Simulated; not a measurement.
A plane-wave DFT run (scalar-relativistic PAW potentials unless the input names others): input and command.

```yaml
crystal:
  lattice:
    - [0.0, -2.0279211515, -2.0279211515]
    - [-2.0279211515, 0.0, -2.0279211515]
    - [2.0279211515, 2.0279211515, -4.0558423031]
  atoms:
    - { symbol: Ti, position: [0.5150985268, 0.4698029465, 0.5] }
    - { symbol: Ti, position: [-0.0150985268, 0.0301970535, 0.0] }
basis:
  ecutwfc: 420
kpoints:
  mp_grid: { grid: [24, 24, 24] }
hamiltonian:
  xc: pbesol
  pseudopotentials: { kind: nc }
scf:
  occupations: { method: gaussian, width: 0.15 }
  max_iter: 60
output:
  forces: true
  eigenvalues: true
  stress: true
magnetization:
  spin_polarized: true
  spin_orbit: true
```

```bash
dft run input.yaml --threads 2 --pin off --max-ram 5120MiB --backend cpu --events-out ev --progress --plain --runs-dir out
```

What will the program do with this input?

The program refuses it, because of spin-orbit coupling on scalar files and without noncollinear: true (magnetization: not typed → {"spin_polarized": true, "spin_orbit": true}; hamiltonian.pseudopotentials: not typed → {"kind": "nc"}). Without those keys it is accepted.

Abridged log:
```
Error: 2 input errors — fix all and re-run
  1. inconsistent input (magnetization.spin_orbit, magnetization.noncollinear): true requires noncollinear: true — spin–orbit coupling acts on 2-spinor wavefunctions; set both flags
  2. inconsistent input (magnetization.spin_orbit, hamiltonian.pseudopotentials.kind): true requires a fully-relativistic hamiltonian.pseudopotentials.kind (nc_fr or paw_fr), or kind: all_electron without datasets and paw, which then solves Dirac's equation on LAPW. paw_fr resolves this project's PAW files (source: dft) by j as it reads them
```